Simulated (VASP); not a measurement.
# LiBr (P6_3mc) in VASP: a series of runs, part 2 of 2

VASP 6.6.1.

## (3) Relaxation of cell and atoms, PBE

This run uses another cell than the first one, of 24.84 Å³/atom, 0.968 times its volume.

Input file INCAR:

```
ALGO = Normal
EDIFF = 1E-6
EDIFFG = -0.01
ENCUT = 600
GGA = PE
IBRION = 2
ISIF = 3
ISMEAR = 0
LASPH = True
LCHARG = False
LREAL = False
LWAVE = False
NELM = 60
NSW = 100
PREC = Accurate
SIGMA = 0.02
```

Input file KPOINTS:

```
k-points
0
Gamma
  6 6 4
```

Input file POSCAR:

```
LiBr
1.0
    4.1398711200      0.0000000000      0.0000000000
   -2.0699355600      3.5852334500      0.0000000000
    0.0000000000      0.0000000000      6.6932916600
Li Br
2 2
Direct
    0.6666666900      0.3333333400      0.8768752200
    0.3333333400      0.6666666900      0.3768752500
    0.6666666900      0.3333333400      0.4981227500
    0.3333333400      0.6666666900      0.9981227500
```

Potentials or basis: VASP PAW PBE potentials, release 64 (Li_sv, Br).

Run with:

```bash
$ cat potpaw_PBE.64/Li_sv/POTCAR potpaw_PBE.64/Br/POTCAR > POTCAR
$ mpirun -np 1 vasp_std > vasp.out
```

OUTCAR:

```text
EDIFF = 1E-6
   EDIFFG = -0.01
   ENCUT = 600
   GGA = PE
   IBRION = 2
   ISIF = 3
   ISMEAR = 0
   LASPH = True
   LREAL = False
   NELM = 60
   NSW = 100
   PREC = Accurate

 ion  position               nearest neighbor table
   1  0.667  0.333  0.877-   4 2.52   4 2.52   4 2.52   3 2.54
   2  0.333  0.667  0.377-   3 2.52   3 2.52   3 2.52   4 2.54
   3  0.667  0.333  0.498-   2 2.52   2 2.52   2 2.52   1 2.54
   4  0.333  0.667  0.998-   1 2.52   1 2.52   1 2.52   2 2.54

  LATTYP: Found a hexagonal cell.
 ALAT       =     4.1398711200
 C/A-ratio  =     1.6167874472

  Lattice vectors:

 A1 = (   4.1398711200,   0.0000000000,   0.0000000000)
 A2 = (  -2.0699355600,   3.5852334500,   0.0000000000)
 A3 = (   0.0000000000,   0.0000000000,   6.6932916600)

Analysis of symmetry for initial positions (statically):
=====================================================================
 Subroutine PRICEL returns:
 Original cell was already a primitive cell.

 Routine SETGRP: Setting up the symmetry group for a
 hexagonal supercell.

 Subroutine GETGRP returns: Found 12 space group operations
 (whereof  6 operations were pure point group operations)
 out of a pool of 24 trial point group operations.

The static configuration has the point symmetry C_3v.
 The point group associated with its full space group is C_6v.

Analysis of symmetry for dynamics (positions and initial velocities):
=====================================================================
 Subroutine PRICEL returns:
 Original cell was already a primitive cell.

 Routine SETGRP: Setting up the symmetry group for a
 hexagonal supercell.

 Subroutine GETGRP returns: Found 12 space group operations
 (whereof  6 operations were pure point group operations)
 out of a pool of 24 trial point group operations.

The dynamic configuration has the point symmetry C_3v.
 The point group associated with its full space group is C_6v.

 Subroutine INISYM returns: Found 12 space group operations
 (whereof  6 operations are pure point group operations),
 and found     1 'primitive' translations

[... 110 lines left out ...]
   EFERMI_NEDOS =   21; number of points for ismear=-14 and -15
   IALGO  =     38    algorithm
   IMIX   =      4    mixing-type and parameters
     AMIX     =   0.40;   BMIX     =  1.00
     AMIX_MAG =   1.60;   BMIX_MAG =  1.00
  volume/ion in A,a.u.               =      24.84       167.60
  Fermi-wavevector in a.u.,A,eV,Ry     =   0.959482  1.813158 12.525601  0.920606
  Thomas-Fermi vector in A             =   2.088682
   LORBIT       =      0    0 simple, 1 ext, 2 COOP (PROOUT), +10 PAW based schemes
   GGA     = PE    functional components
   LHFCALC =     F    Hartree Fock is set to
   AEXX    =    0.0000 exact exchange contribution
   IVDW    =     0    specifies the selected vdW correction
   LEPSILON=     F    determine dielectric tensor
   LRPA    =     F    only Hartree local field effects (RPA)
 conjugate gradient relaxation of ions
 non-spin polarized calculation
 Gauss-broadening in eV      SIGMA  =   0.02
  energy-cutoff  :      600.00
  volume of cell :       99.34
 maximum number of plane-waves:      3348
 NGX is ok and might be reduce to    36
   NGX = 17   NGY = 17   NGZ = 27

--------------------------------------- Ionic step        1  -------------------------------------------

 number of electron      20.0000004 magnetization

 Free energy of the ion-electron system (eV)
  ---------------------------------------------------
  ext. energy  EPLUGINS =         0.00000000
  ---------------------------------------------------
  free energy    TOTEN  =       -13.39464320 eV

  energy without entropy =      -13.39464320  energy(sigma->0) =      -13.39464320

------------------------ aborting loop because EDIFF is reached ----------------------------------------

  FORCE on cell =-STRESS in cart. coord.  units (eV):
  Direction    XX          YY          ZZ          XY          YZ          ZX
  --------------------------------------------------------------------------------------
  -------------------------------------------------------------------------------------
  Total        0.4115140      0.4115139      0.3344683      0.0000000     -0.0000000      0.0000000
  in kB        6.6366841      6.6366837      5.3941315      0.0000000     -0.0000000      0.0000000
  external PRESSURE =       6.2224998 kB  Pullay stress =       0.0000000 kB
[... 63 lines left out ...]
--------------------------------------- Ionic step        3  -------------------------------------------

 number of electron      19.9999999 magnetization

 Free energy of the ion-electron system (eV)
  ---------------------------------------------------
  ext. energy  EPLUGINS =         0.00000000
  ---------------------------------------------------
  free energy    TOTEN  =       -13.40053002 eV

  energy without entropy =      -13.40053002  energy(sigma->0) =      -13.40053002

 E-fermi :  -1.1066     XC(G=0):  -7.3952

 val. band max:       -1.3366816436   @ k =   0.0000   0.0000   0.0000
 cond. band min:       3.5979810284   @ k =   0.0000   0.0000   0.0000
 fundamental gap:      4.9346626720
 Fermi energy:        -1.1066358971

 k-point     1 :       0.0000    0.0000    0.0000
  band No.  band energies     occupation
      1     -45.0995      2.00000
      2     -45.0989      2.00000
      3     -14.1612      2.00000
      4     -13.9170      2.00000
      5      -3.3967      2.00000
      6      -1.7100      2.00000
      7      -1.7100      2.00000
      8      -1.3799      2.00000
      9      -1.3799      2.00000
     10      -1.3367      2.00000
     11       3.5980      0.00000
     12       5.5474      0.00000
     13       7.2992      0.00000
     14       7.2992      0.00000
[... 369 lines left out ...]
  FREE ENERGIE OF THE ION-ELECTRON SYSTEM (eV)
  ---------------------------------------------------
  free  energy   TOTEN  =       -13.4005300171 eV

  energy  without entropy=      -13.4005300171  energy(sigma->0) =      -13.40053002

 reached required accuracy - stopping structural energy minimisation
```

OSZICAR:

```text
N       E                     dE             d eps       ncg     rms          rms(c)
DAV:   1     0.138730551659E+03    0.13873E+03   -0.92832E+03   588   0.146E+03
DAV:   2     0.341305386163E+01   -0.13532E+03   -0.13214E+03   732   0.276E+02
DAV:   3    -0.125284038715E+02   -0.15941E+02   -0.15911E+02  1042   0.831E+01
DAV:   4    -0.134328819928E+02   -0.90448E+00   -0.90319E+00   860   0.198E+01
[... 22 lines left out ...]
DAV:   3    -0.134006562106E+02    0.30958E-02   -0.11228E-02   630   0.580E-01    0.153E-01
DAV:   4    -0.134005403397E+02    0.11587E-03   -0.31899E-04   858   0.145E-01    0.350E-02
DAV:   5    -0.134005282647E+02    0.12075E-04   -0.55643E-05   922   0.522E-02    0.120E-02
DAV:   6    -0.134005299549E+02   -0.16902E-05   -0.24963E-06   720   0.157E-02    0.374E-03
DAV:   7    -0.134005300171E+02   -0.62221E-07   -0.55237E-07   516   0.632E-03
   3 F= -.13400530E+02 E0= -.13400530E+02  d E =-.588681E-02
```

Run time: 52 s. Hardware: 1 thread of AMD EPYC 9R14 (Zen 4), shared host; peak memory 0.24 GiB.

What came out:

* Free energy: -13.4005 eV
* Relaxed volume: 25.56 Å³/atom
* Relaxed cell: a = 4.183 Å, b = 4.183 Å, c = 6.749 Å, α = 90.00°, β = 90.00°, γ = 120.00°
* Space group after relaxing (to 0.05 Å): P6_3mc (No. 186)
* Energy gained by relaxing: 1.5 meV/atom
* Ionic steps: 3
* Pressure after relaxing: 0.0 GPa
* Band gap on the k mesh: 4.93 eV, direct

Forces in eV/Å, atoms in the order of the input:
```
Li   0.000  0.000  0.003
Li   0.000  0.000  0.003
Br   0.000  0.000 -0.003
Br   0.000  0.000 -0.003
```

The path:
| step | energy change (eV) | largest force (eV/Å) | pressure (GPa) | volume (Å³) |
| --- | --- | --- | --- | --- |
| 1 | 0.0000 | 0.0034 | 0.62 | 99.34 |
| 2 | -0.0042 | 0.0002 | 0.33 | 100.74 |
| 3 | -0.0059 | 0.0026 | 0.03 | 102.25 |

Final structure:
```
Li Br
1.0
     4.18251    0.00000    0.00000
    -2.09126    3.62216    0.00000
     0.00000    0.00000    6.74932
Li Br
2 2
Cartesian
  2.0913 1.2074 5.9180
  0.0000 2.4148 2.5433
  2.0913 1.2074 3.3623
  0.0000 2.4148 6.7370
```

Caveat: the cutoff is under 1.25 times the usual one of these potentials, so pressure, stress and relaxed cells hold a basis-set (Pulay) error. A k mesh can miss the band edges.

## (4) Single point, PBE

This run uses another cell than the first one, of 24.84 Å³/atom, 0.968 times its volume.

Input file INCAR:

```
ALGO = Normal
EDIFF = 1E-6
ENCUT = 520
GGA = PE
ISIF = 2
ISMEAR = 0
LASPH = T
LCHARG = F
LREAL = F
LWAVE = F
NBANDS = 18
NELM = 60
PREC = Accurate
SIGMA = 0.1
```

KPOINTS is that of step 3.

POSCAR is that of step 3.

Potentials or basis: VASP PAW PBE potentials, release 64 (Li_sv, Br).

Run with:

```bash
$ cat potpaw_PBE.64/Li_sv/POTCAR potpaw_PBE.64/Br/POTCAR > POTCAR
$ mpirun -np 1 vasp_std > vasp.out
```

OUTCAR:

```text
EDIFF = 1E-6
   ENCUT = 520
   GGA = PE
   ISIF = 2
   ISMEAR = 0
   LASPH = T
   LREAL = F
   NELM = 60
   PREC = Accurate

 ion  position               nearest neighbor table
   1  0.667  0.333  0.877-   4 2.52   4 2.52   4 2.52   3 2.54
   2  0.333  0.667  0.377-   3 2.52   3 2.52   3 2.52   4 2.54
   3  0.667  0.333  0.498-   2 2.52   2 2.52   2 2.52   1 2.54
   4  0.333  0.667  0.998-   1 2.52   1 2.52   1 2.52   2 2.54

[... 637 lines left out ...]

  FORCE on cell =-STRESS in cart. coord.  units (eV):
  Direction    XX          YY          ZZ          XY          YZ          ZX
  --------------------------------------------------------------------------------------
  -------------------------------------------------------------------------------------
  Total        0.4288917      0.4288917      0.3524375      0.0000000      0.0000000      0.0000000
  in kB        6.9169432      6.9169428      5.6839291      0.0000000      0.0000000      0.0000000
  external PRESSURE =       6.5059384 kB  Pullay stress =       0.0000000 kB

 VOLUME and BASIS-vectors are now :
 -----------------------------------------------------------------------------
  energy-cutoff  :      520.00
  volume of cell :       99.34
      direct lattice vectors                 reciprocal lattice vectors
     4.139871120  0.000000000  0.000000000     0.241553413  0.139460932  0.000000000
    -2.069935560  3.585233450  0.000000000     0.000000000  0.278921865  0.000000000
     0.000000000  0.000000000  6.693291660     0.000000000  0.000000000  0.149403321

 POSITION                                       TOTAL-FORCE (eV/Angst)
 -----------------------------------------------------------------------------------
      2.06994      1.19508      5.86918        -0.000000      0.000000     -0.003802
     -0.00000      2.39016      2.52254         0.000000      0.000000     -0.003802
      2.06994      1.19508      3.33408         0.000000     -0.000000      0.003802
     -0.00000      2.39016      6.68073        -0.000000      0.000000      0.003802
 -----------------------------------------------------------------------------------
    total drift:                                0.000004     -0.000081     -0.000631

  FREE ENERGIE OF THE ION-ELECTRON SYSTEM (eV)
  ---------------------------------------------------
  free  energy   TOTEN  =       -13.3954700097 eV

  energy  without entropy=      -13.3954700097  energy(sigma->0) =      -13.39547001
```

stdout:

```text
POSCAR found type information on POSCAR LiBr
 POSCAR found :  2 types and       4 ions
 scaLAPACK will be used
 LDA part: xc-table for (Slater+PW92), standard interpolation
 POSCAR, INCAR and KPOINTS ok, starting setup
 FFT: planning ... GRIDC
 FFT: planning ... GRID_SOFT
 FFT: planning ... GRID
 WAVECAR not read
 entering main loop
```

Run time: 23 s. Hardware: 1 thread of AMD EPYC 9R14 (Zen 4), shared host; peak memory 0.19 GiB.

Results:

```yaml
Free_energy: -13.3955 eV
Largest_force: 0.004 eV/Å
Band_gap_on_the_k_mesh: 5.01 eV, direct
```

Forces on the atoms (eV/Å):
```
Li   0.000  0.000 -0.004
Li   0.000  0.000 -0.004
Br   0.000  0.000  0.004
Br   0.000  0.000  0.004
```

Caveat: the cutoff is under 1.25 times the usual one of these potentials, so pressure, stress and relaxed cells hold a basis-set (Pulay) error. A hybrid or GW would open this gap; PBE tends to underestimate it.

## (5) Overview

```csv
task,cell,cutoff (eV),smearing,gap on the mesh (eV)
single point,"P6_3mc, 25.65 Å³/atom",520,gaussian 0.02 eV,4.92
relaxation of cell and atoms,relaxed,600,gaussian 0.02 eV,4.93
single point,"P6_3mc, 24.84 Å³/atom",520,gaussian 0.1 eV,5.01
```

Alike in all rows: level PBE; potentials or basis VASP PAW PBE potentials, release 64 (Li_sv, Br); no spin polarisation; k mesh 6 × 6 × 4.

Caveats: the cutoff is under 1.25 times the usual one of these potentials, so pressure, stress and relaxed cells hold a basis-set (Pulay) error.

Absolute energies hang on the potentials; compare differences alone.
